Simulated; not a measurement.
# Relaxation of AlSi31

Level of theory: DFT PBE, scalar-relativistic, plane waves, PAW. (420 eV cutoff, 2×2×2 k-mesh, shifted by half a step, Gaussian smearing of 0.01 eV, collinear spin)

What was changed: Al on a Si site (Wyckoff letter a), charge +0, atoms relaxed at the host's cell.

In a supercell of 32 atoms the defect feels its periodic images, and the cell reads as a metal on the mesh, so a level in the gap can't be told from a carrier in the bands.

Command:

```bash
dft run input.yaml --threads 4 --pin off --max-ram 8192MiB --backend cpu --events-out ev --progress --plain --runs-dir out
```

Input:

```yaml
crystal:
  lattice:
    - [-5.4700937642, 5.4700937642, -5.4700937642]
    - [5.4700937642, -5.4700937642, -5.4700937642]
    - [-5.4700937642, -5.4700937642, 5.4700937642]
  atoms:
    - { symbol: Al, position: [0.4866274002, -0.0006975433, 0.2506538061], spin: 0.2 }
    - { symbol: Si, position: [0.25, 0.0, 0.5] }
    - { symbol: Si, position: [0.0, 0.0, 0.75] }
    - { symbol: Si, position: [0.75, 0.75, 0.25] }
    - { symbol: Si, position: [0.75, 0.0, 0.0] }
    - { symbol: Si, position: [0.5, 0.75, 0.5] }
    - { symbol: Si, position: [0.25, 0.75, 0.75] }
    - { symbol: Si, position: [0.0, 0.5, 0.25] }
    - { symbol: Si, position: [0.0, 0.75, 0.0] }
    - { symbol: Si, position: [0.75, 0.5, 0.5] }
    - { symbol: Si, position: [0.5, 0.5, 0.75] }
    - { symbol: Si, position: [0.25, 0.25, 0.25] }
    - { symbol: Si, position: [0.25, 0.5, 0.0] }
    - { symbol: Si, position: [0.0, 0.25, 0.5] }
    - { symbol: Si, position: [0.75, 0.25, 0.75] }
    - { symbol: Si, position: [0.5, 0.25, 0.0] }
    - { symbol: Si, position: [0.731658762, 0.2506875527, 0.4875285695], spin: 0.2 }
    - { symbol: Si, position: [0.5, 0.25, 0.75] }
    - { symbol: Si, position: [0.25, 0.25, 0.0] }
    - { symbol: Si, position: [0.0, 0.0, 0.5] }
    - { symbol: Si, position: [0.0, 0.25, 0.25] }
    - { symbol: Si, position: [0.75, 0.0, 0.75] }
    - { symbol: Si, position: [0.5177444324, 0.0042864631, 0.0051969464], spin: 0.2 }
    - { symbol: Si, position: [0.25, 0.75, 0.5] }
    - { symbol: Si, position: [0.2543976658, 0.0050851572, 0.2506312539], spin: 0.2 }
    - { symbol: Si, position: [0.0, 0.75, 0.75] }
    - { symbol: Si, position: [0.75, 0.75, 0.0] }
    - { symbol: Si, position: [0.5, 0.5, 0.5] }
    - { symbol: Si, position: [0.4960763452, 0.7524075623, 0.2511431617], spin: 0.2 }
    - { symbol: Si, position: [0.25, 0.5, 0.75] }
    - { symbol: Si, position: [0.0, 0.5, 0.0] }
    - { symbol: Si, position: [0.75, 0.5, 0.25] }
  host:
    lattice:
      - [0.0, 2.7350468821, 2.7350468821]
      - [2.7350468821, 0.0, 2.7350468821]
      - [2.7350468821, 2.7350468821, 0.0]
    atoms:
      - { symbol: Si, position: [0.75, 0.75, 0.75] }
      - { symbol: Si, position: [0.5, 0.5, 0.5] }
basis:
  ecutwfc: 420
  xc_grid: 2
kpoints:
  mp_grid: { grid: [2, 2, 2], shift: [0.5, 0.5, 0.5] }
hamiltonian:
  xc: pbe
scf:
  occupations: { method: gaussian, width: 0.01 }
output:
  forces: true
  stress: false
  eigenvalues: true
  populations: true
  charged_corrections:
    defect_position: [0.5, 0.0, 0.25]
    epsilon: [[12.9823, 0.0, 0.0], [0.0, 12.9823, 0.0], [0.0, 0.0, 12.9823]]
  write_density: true
  write_potential: true
  elf: true
  volumetric_format: npy
magnetization:
  spin_polarized: true
relax:
  adjacent_minimum: "off"
  f_tol: 0.025
  max_steps: 45
```

F is the free energy.

Steps:

```
step F − F(1) (eV) largest force component (eV/Å)
   1         0.0000                           2.239
   2        -0.6363                           0.520
   3        -0.6935                           0.023
   4        -0.6935                           0.023
   5        -0.6910                           0.147
   6        -0.6935                           0.023
```

Relaxed structure:

```yaml
crystal:
  lattice:
    - [-5.47009, 5.47009, -5.47009]
    - [5.47009, -5.47009, -5.47009]
    - [-5.47009, -5.47009, 5.47009]
  atoms:
    - { symbol: Al, position: [0.49952, 0.00037, 0.24983] }
    - { symbol: Si, position: [0.24800, 0.00036, 0.50066] }
    - { symbol: Si, position: [0.99971, 0.00037, 0.74972] }
    - { symbol: Si, position: [0.75059, 0.74875, 0.24988] }
    - { symbol: Si, position: [0.75060, 0.00038, 0.99823] }
    - { symbol: Si, position: [0.49955, 0.74877, 0.50093] }
    - { symbol: Si, position: [0.24856, 0.74938, 0.74731] }
    - { symbol: Si, position: [0.99937, 0.50016, 0.24969] }
    - { symbol: Si, position: [0.99686, 0.74942, 0.99893] }
    - { symbol: Si, position: [0.75134, 0.50320, 0.50159] }
    - { symbol: Si, position: [0.49944, 0.50035, 0.74983] }
    - { symbol: Si, position: [0.24800, 0.25144, 0.24990] }
    - { symbol: Si, position: [0.24872, 0.49772, 0.99891] }
    - { symbol: Si, position: [0.00214, 0.25190, 0.50142] }
    - { symbol: Si, position: [0.75119, 0.25192, 0.75254] }
    - { symbol: Si, position: [0.49953, 0.25153, 0.99840] }
    - { symbol: Si, position: [0.75847, 0.25931, 0.50873] }
    - { symbol: Si, position: [0.49950, 0.25110, 0.74870] }
    - { symbol: Si, position: [0.24860, 0.24829, 0.99900] }
    - { symbol: Si, position: [0.99853, 0.00030, 0.50053] }
    - { symbol: Si, position: [0.99849, 0.25115, 0.24987] }
    - { symbol: Si, position: [0.75054, 0.00030, 0.74867] }
    - { symbol: Si, position: [0.49964, 0.00053, 0.99102] }
    - { symbol: Si, position: [0.24857, 0.74945, 0.49770] }
    - { symbol: Si, position: [0.24079, 0.00038, 0.24968] }
    - { symbol: Si, position: [0.00076, 0.75245, 0.75115] }
    - { symbol: Si, position: [0.74736, 0.74940, 0.99894] }
    - { symbol: Si, position: [0.49969, 0.49928, 0.50074] }
    - { symbol: Si, position: [0.49964, 0.74160, 0.24991] }
    - { symbol: Si, position: [0.25149, 0.50142, 0.75100] }
    - { symbol: Si, position: [0.00090, 0.50153, 0.00183] }
    - { symbol: Si, position: [0.75043, 0.49928, 0.24991] }
```

The run converged. It took 2.5 min on 4 threads of Arm Neoverse V2 (shared host), peak memory 1.6 GiB.